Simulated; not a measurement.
**LiZr2As3O12: field gradients at two levels of theory**

Cell: a Materials Project structure (computed, not necessarily an observed phase), atoms as given.

Space group R-3c:H (No. 167); a = 9.3344, c = 22.5954 Å, γ = 120.00°.

| site | Wyckoff | site symmetry | x | y | z |
| --- | --- | --- | --- | --- | --- |
| Li | 6b | -3. | 0.0000 | 0.0000 | 0.0000 |
| Zr | 12c | 3. | 0.0000 | 0.0000 | 0.8596 |
| As | 18e | .2 | 0.6266 | 0.6667 | 0.4167 |
| O13 | 36f | 1 | 0.1856 | 0.9967 | 0.8116 |
| O25 | 36f | 1 | 0.3563 | 0.5073 | 0.5894 |

One atom of each set is listed; the run and its k-mesh use a cell of 36 atoms with edges of 9.26, 9.26, 9.26 Å.

First run. Method: Kohn–Sham DFT, PBE, plane waves and PAW, scalar-relativistic, 420 eV cutoff, Γ-centred 3×3×3 k-points, Fermi–Dirac smearing 0.02 eV.

```tsv
site	V_zz (10²¹ V/m²)	η
Zr	-0.86	0.00
As	2.29	0.19
O13	13.39	0.03
O25	13.95	0.22
```

Second run. The same atoms and settings, except that the functional is r2SCAN and the cutoff is 500 eV.

(1) Given the first result, estimate the second.

Results:

(1) 

```
site   V_zz     η  change of V_zz
  Zr  -0.94  0.00           -0.08
  As   2.33  0.23           +0.04
 O13  13.58  0.03           +0.19
 O25  14.19  0.22           +0.24
```

The largest change of V_zz is on O25, from 13.95 to 14.19. In per cent, |V_zz| changes by +10 on Zr, +2 on As, +1 to +2 on O (all sites that start above 0.5). Sites with |V_zz| of 0.02 or less aren't listed.

Without spin–orbit coupling (the program notes it for Zr) the gradients can shift by some per cent, and by up to a factor of two, as the program warns.
For the first run: The largest force is 0.3 eV/Å, so the atoms aren't at the calculated equilibrium and relaxing them would move these values.
For the second run: At this cell the r2SCAN pressure is -7 GPa, so with r2SCAN the cell would shrink if it were relaxed. The entry's cell may itself be off. The largest force is 0.9 eV/Å, so the atoms aren't at the calculated equilibrium and relaxing them would move these values.

Cost: of two timed runs behind this (inputs of 36 atoms), the shorter took 81 s of wall time and the longer 2.7 min, on one thread of Arm Neoverse V2. Launch command: `dft run input.yaml --threads 1 --pin off --max-ram 2560MiB --backend cpu --events-out ev --progress --plain --runs-dir out`. The hosts were shared, so the times are rough. The program was a development build.
